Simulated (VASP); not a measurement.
TmIr:

```xyz
2
Lattice="3.3530 0.0000 0.0000 0.0000 3.3530 0.0000 0.0000 0.0000 3.3530" Properties=species:S:1:pos:R:3 pbc="T T T"
Ir    0.0000    0.0000    0.0000
Tm    1.6765    1.6765    1.6765
```

Base run:

```yaml
Program: VASP 6.6.1
Functional: PBEsol
Potentials_or_basis: VASP PAW PBE potentials, release 64 (Ir, Tm)
Cutoff: 520 eV
k_mesh: 6 × 6 × 6
Occupations: fermi-dirac, width 0.05 eV
Spin: collinear spin, ferromagnetic start
Starting_moments: "[0.6, 2.0] μB"
```

Its results: pressure -2.0 GPa; net moment 1.46 μB per cell; site moments Ir -0.05; Tm +1.50 μB.

The run is repeated on the same cell with these changes: functional from PBEsol to BLYP. What comes out?

Pressure 12.7 GPa; net moment 1.48 μB per cell; site moments Ir +0.01; Tm +1.48 μB.

BLYP binds less tightly than PBEsol, so the same cell stands under more pressure.

Caveats: the magnetic or orbital state may not be the lowest; the PAW data sets were made with another functional, which shifts forces and pressure a little.

Wall time of the runs with 2 atoms in the input: BLYP band structure, 3.1 min; PBEsol band structure, 3.1 min. They ran on one MPI rank of Intel Xeon Platinum 8488C (Sapphire Rapids). Launch command: `mpirun -np 1 vasp_std > vasp.out`. This isn't a like-for-like benchmark. The hosts were shared with other jobs.
